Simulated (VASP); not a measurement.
**Ti3AlN under changes of volume**

One of the cells (14.236 Å³/atom); the others are scaled copies at fixed shape and fractional positions:

```
Ti Al N
1.0
     4.14427    0.00000    0.00000
     0.00000    4.14427    0.00000
     0.00000    0.00000    4.14427
Ti Al N
3 1 1
Direct
  0.00000 0.50000 0.50000
  0.50000 0.50000 0.00000
  0.50000 0.00000 0.50000
  0.00000 0.00000 0.00000
  0.50000 0.50000 0.50000
```

The cell comes from a database or a generator and needn't be the stable form of this composition.

```yaml
Program: VASP 6.6.1
Functional: PBE
Potentials_or_basis: VASP PAW PBE potentials, release 64 (Ti_sv, Al, N)
Cutoff: 520 eV
k_mesh: 7 × 7 × 7
Occupations: fermi-dirac, width 0.05 eV
Spin: no spin polarisation
```

```csv
volume (Å³/atom),energy over the lowest point (meV/atom),pressure (GPa)
13.119,?,?
13.398,16.58,8.7
13.677,4.83,4.8
14.236,0.00,-1.9
14.515,5.74,-4.7
14.794,16.21,-7.3
```

**Question.** What does the run at 13.119 Å³/atom give?

**Answer.** Energy over the lowest point 35.46 meV/atom; pressure 13.0 GPa.

Worked out: A Birch-Murnaghan fit of order 3 (a polynomial in V^(-2/3)) to the other rows has its minimum at 14.07 Å³/atom with B0 = V·E''(V) = 161 GPa and B' = 4.1. It gives 35.46 meV/atom at 13.119 Å³/atom, against the run's 35.46, and -dE/dV = 13.0 GPa, against 13.0.

Energies are extrapolated to zero smearing.

Cost: 6 timed runs behind this (PBE equation of state; inputs of 5 atoms) needed 39 to 50 s of wall time each (median 45 s), on one MPI rank of Intel Xeon Platinum 8488C (Sapphire Rapids). Launch command: `mpirun -np 1 vasp_std > vasp.out`. The hosts were shared with other jobs, which can slow a run.
